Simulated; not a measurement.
The system is Cu2Te.

```
CELL_PARAMETERS angstrom
4.30401 0.00000 0.00000
-2.15201 3.72739 0.00000
0.00000 0.00000 8.52348
ATOMIC_POSITIONS crystal
Te 0.00000 0.00000 0.73381
Te 0.00000 0.00000 0.26619
Cu 0.66667 0.33333 0.84805
Cu 0.33333 0.66667 0.84805
Cu 0.33333 0.66667 0.15195
Cu 0.66667 0.33333 0.15195
```

The cell is a database's computed one.

```yaml
Program: an electronic-structure code
Task: relaxation of cell and atoms
Functional: PBEsol
Potentials_or_basis: built-in PAW earlier set
Cutoff: "700 eV (not typed: the program's choice for these potentials)"
k_mesh: 7 × 7 × 3
Occupations: fermi-dirac, width 0.05 eV
Spin: no spin polarisation
```

At the start: volume 22.79 Å³/atom.

Question: How do energy, volume and symmetry change on relaxing?

Answer: It ends after 6 steps and the volume is 22.06 Å³/atom (-3.2 %); space group P6/mmm (No. 191, to 0.05 Å).

The path:
| step | energy change (eV) | largest force (eV/Å) | volume (Å³) |
| --- | --- | --- | --- |
| 1 | 0.0000 | 0.2676 | 136.74 |
| 2 | -0.0723 | 0.1548 | 133.84 |
| 3 | -0.0872 | 0.0705 | 131.72 |
| 4 | -0.0891 | 0.0013 | 132.16 |
| 5 | -0.0892 | 0.0009 | 132.38 |
| 6 | -0.0890 | 0.0009 | 132.38 |

Final structure:
```
Te Cu
1.0
     4.21068    0.00000    0.00000
    -2.10534    3.64655    0.00000
     0.00000    0.00000    8.62191
Te Cu
2 4
Cartesian
  0.0000 0.0000 6.3606
  0.0000 0.0000 2.2613
  2.1053 1.2155 7.3717
  0.0000 2.4310 7.3717
  0.0000 2.4310 1.2502
  2.1053 1.2155 1.2502
```

Caveat: the plane-wave basis is chosen anew once the cell has moved, so the energies of steps on either side of that aren't comparable; this functional lacks dispersion, which binds the layers, so the pressure and a relaxed spacing across them are unreliable; the PAW data sets come from PBE, with cores solved anew for the run's functional, which leaves a small shift of forces and pressure.

Time and hardware: the PBEsol cell relaxation behind this (6 atoms in its input) took 39 s of wall time on 2 threads of Intel Xeon Platinum 8488C (Sapphire Rapids), with a peak memory of 0.8 GiB. Launch command: `dft run input.yaml --threads 2 --pin off --max-ram 5632MiB --backend cpu --events-out ev --progress --plain --runs-dir out`. The host was shared, and the program was a development build.
